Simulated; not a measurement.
**Mn3Al: magnetic states**

One table from this session's results is given with a row withheld; the runs are named, their logs left out.

Computed with an electronic-structure code (DFT PBEsol, scalar-relativistic, plane waves, PAW, unless a step's input says otherwise).

**The starting structure**

It takes space group Fm-3m (No. 225, cubic). The conventional cell has a = 5.716 Å, b = 5.716 Å, c = 5.716 Å, α = 90.00°, β = 90.00°, γ = 90.00°. Mn (site symmetry -43m) has 4 Al at 2.48 Å and 4 Mn at 2.48 Å as nearest neighbours. Mn (site symmetry m-3m) has 8 Mn at 2.48 Å as nearest neighbours. Around Al (site symmetry m-3m) lie 8 Mn at 2.48 Å.

Structure file:

```cif
data_structure
_symmetry_space_group_name_H-M 'Fm-3m'
_symmetry_Int_Tables_number 225
_cell_length_a 5.7161
_cell_length_b 5.7161
_cell_length_c 5.7161
_cell_angle_alpha 90.000
_cell_angle_beta 90.000
_cell_angle_gamma 90.000
_cell_volume 186.76
loop_
_atom_site_label
_atom_site_type_symbol
_atom_site_symmetry_multiplicity
_atom_site_Wyckoff_symbol
_atom_site_fract_x
_atom_site_fract_y
_atom_site_fract_z
_atom_site_occupancy
Mn1 Mn 8 c 0.25000 0.25000 0.75000 1
Mn2 Mn 4 a 0.00000 0.00000 0.00000 1
Al1 Al 4 b 0.50000 0.00000 0.00000 1
```

The structure comes from the Materials Project (structure only); it is used as listed.

Set-up of the first run:

Contents of input.yaml:

```yaml
crystal:
  lattice:
    - [0.0, 2.858028, 2.858028]
    - [2.858028, 0.0, 2.858028]
    - [2.858028, 2.858028, 0.0]
  atoms:
    - { symbol: Mn, position: [0.75, 0.75, 0.75], spin: 4.0 }
    - { symbol: Mn, position: [0.25, 0.25, 0.25], spin: 4.0 }
    - { symbol: Mn, position: [0.0, 0.0, 0.0], spin: 4.0 }
    - { symbol: Al, position: [0.5, 0.5, 0.5] }
basis:
  ecutwfc: 420
kpoints:
  mp_grid: { grid: [6, 6, 6] }
hamiltonian:
  xc: pbesol
scf:
  occupations: { method: gaussian, width: 0.1 }
output:
  forces: true
  stress: true
  eigenvalues: true
  populations: true
magnetization:
  spin_polarized: true
```

Command:

```sh
dft run input.yaml --threads 1 --pin off --max-ram 2560MiB --backend cpu --events-out ev --progress --plain --runs-dir out
```

Steps of the session up to this table: A first look at the start; The base run; Magnetic start: no spin polarisation; Magnetic start: ferromagnetic; Start: large parallel starting moments; Magnetic start: ferrimagnetic in the cell, signs ++-; Start: ferrimagnetic in the cell, signs +-+; Start: antiferromagnetic, doubled cell, propagation vector (0, 0, 1/2); Start: antiferromagnetic, doubled cell, propagation vector (0, 1/2, 1/2); Start: small parallel starting moments.

One of the session's tables, all rows but one given; the rest of the session is left out.

It belongs to the step «Which state is lowest». 

```
                                                            start  energy above the lowest (meV/atom)  pressure (GPa)
                             ferrimagnetic in the cell, signs ++-                                0.00            -2.7
  antiferromagnetic, doubled cell, propagation vector (0, 0, 1/2)                                35.4            -4.8
antiferromagnetic, doubled cell, propagation vector (0, 1/2, 1/2)                                   ?               ?
                                                    ferromagnetic                                49.6            -9.2
                                  large parallel starting moments                                49.6            -9.2
                             ferrimagnetic in the cell, signs +-+                                49.6            -9.2
                                  small parallel starting moments                                49.6            -9.2
                                                          no spin                                67.2           -12.8
```

**Question.** Estimate the row for antiferromagnetic, doubled cell, propagation vector (0, 1/2, 1/2).

As computed: energy above the lowest (meV/atom): 39.4; pressure (GPa): -7.0. In the column «energy above the lowest (meV/atom)» it lies between antiferromagnetic, doubled cell, propagation vector (0, 0, 1/2) (35.4) and ferromagnetic (49.6).

Limits of these values: Only these starts were tried, so a lower state is not ruled out. Warnings in the runs' records: seeded moment not kept, given order left.

Run times: 10 of the runs behind this (PBEsol single point; inputs of 4 to 8 atoms) took 4 s to 2.1 min of wall time each (median 21 s), on one thread of Intel Xeon 6975P-C (Granite Rapids). The hosts were shared with other jobs. The program was a development build.
